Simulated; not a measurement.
**NaAlGeO4 — ⁷³Ge NMR of the central transition**

Cell: a computed structure from the Materials Project (it need not be an observed phase), taken as it stands.

Space group Pmc2_1 (No. 26); a = 2.8794, b = 10.4879, c = 8.9625 Å.

```csv
site,Wyckoff,site symmetry,x,y,z
Na1,2b,m..,0.5000,0.0994,0.2569
Na3,2a,m..,0.0000,0.4082,0.7406
Al5,2b,m..,0.5000,0.8614,0.4346
Al7,2b,m..,0.5000,0.3529,0.4218
Ge9,2a,m..,0.0000,0.6378,0.5579
Ge11,2a,m..,0.0000,0.1486,0.5845
O13,2b,m..,0.5000,0.7331,0.1196
O15,2a,m..,0.0000,0.7646,0.8913
O17,2b,m..,0.5000,0.6742,0.4210
O19,2a,m..,0.0000,0.8211,0.5700
O21,2b,m..,0.5000,0.9644,0.0260
O23,2a,m..,0.0000,0.5354,0.9786
O25,2b,m..,0.5000,0.3973,0.2018
O27,2a,m..,0.0000,0.1002,0.7954
```

One atom of each set is listed.

All values are calculated (DFT, r2SCAN, plane waves and PAW, scalar-relativistic, 500 eV cutoff, Γ-centred 7×2×3 k-points, Fermi–Dirac smearing 0.02 eV), not measured.

⁷³Ge has I = 9/2 and Q = -196.0 mb (Pyykkö 2018); at 23.5 T its Larmor frequency is ν₀ = 35.0 MHz. Only the quadrupole interaction is simulated: positions count from each site's isotropic chemical shift, and J coupling is left out, as are shift anisotropy and dipolar coupling, which fast spinning averages.

Problem. Give C_Q, η, the quadrupolar product P_Q = |C_Q|(1 + η²/3)^½, the second-order isotropic shift and the breadth of the pattern (fast magic-angle spinning) for each Ge site.

Solution. 

| site | first shell | C_Q (MHz) | η | P_Q (MHz) | δ_QIS (ppm) | breadth (kHz) |
| --- | --- | --- | --- | --- | --- | --- |
| Ge9 | 6 O at 1.93–1.97 Å | -11.4 | 0.67 | 12.2 | -169 | 13.7 |
| Ge11 | 6 O at 1.93–1.96 Å | -7.06 | 0.98 | 8.10 | -74.4 | 5.73 |

δ_QIS = −(ν_Q²/30ν₀²)[I(I+1) − 3/4](1 + η²/3) × 10⁶ ppm with ν_Q = 3|C_Q|/[2I(2I−1)]; it falls as 1/B₀² in ppm, and the breadth as 1/B₀ in kHz.

The broadest static pattern spans 43 kHz. The table holds for spinning faster than that; slower spinning leaves sidebands.

At this cell the r2SCAN pressure is -8 GPa, so with r2SCAN the cell would shrink if it were relaxed. The entry's cell may itself be off. The largest force is 0.5 eV/Å, so the atoms aren't at the calculated equilibrium and relaxing them would move these values.

The run took 3.2 min of wall time (3.2 min of CPU time) and 1.2 GiB at its peak, on 1 thread of Arm Neoverse V1 (aarch64; 8 cores open to the job, memory cap 2.5 GiB, no GPU), a shared host with a load of 0.5 a core.
